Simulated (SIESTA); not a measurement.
The system is RbAu.

```
Au Rb
1.0
     4.09800    0.00000    0.00000
     0.00000    4.09800    0.00000
     0.00000    0.00000    4.09800
Au Rb
1 1
Direct
  0.00000 0.00000 0.00000
  0.50000 0.50000 0.50000
```

Base run:

- Program: SIESTA 5.4.2
- Functional: LDA
- Potentials or basis: PseudoDojo 0.4 standard (LDA files)
- Basis: DZP (energy shift 0.003 Ry; two zetas on semicore shells; d shell added on Rb)
- Grid cutoff: 800 Ry
- Energy shift: 0.003 Ry
- k mesh: 7 × 7 × 7
- Occupations: fermi-dirac, width 0.05 eV
- Spin: no spin polarisation

Its results: pressure -3.7 GPa.

Q: The run is repeated on the same cell with these changes: functional from LDA to PBEsol; potentials or basis from PseudoDojo 0.4 standard (LDA files) to PseudoDojo 0.4 standard (PBEsol files). What comes out?

A: Pressure -2.3 GPa.

Caveats: short orbitals over semicore shells can move pressures by several GPa; the basis of atomic orbitals isn't converged, which shifts pressures, moduli and gaps.

Wall-clock times with 2 atoms in the input: LDA band structure, 38 s; PBEsol band structure, 40 s. They ran on one thread of Arm Neoverse V2. Launch command of the longer: `siesta < RbAu.fdf > RbAu.out 2>&1`. The times give a sense of scale, and aren't a controlled comparison. The hosts were shared, so the times are rough.
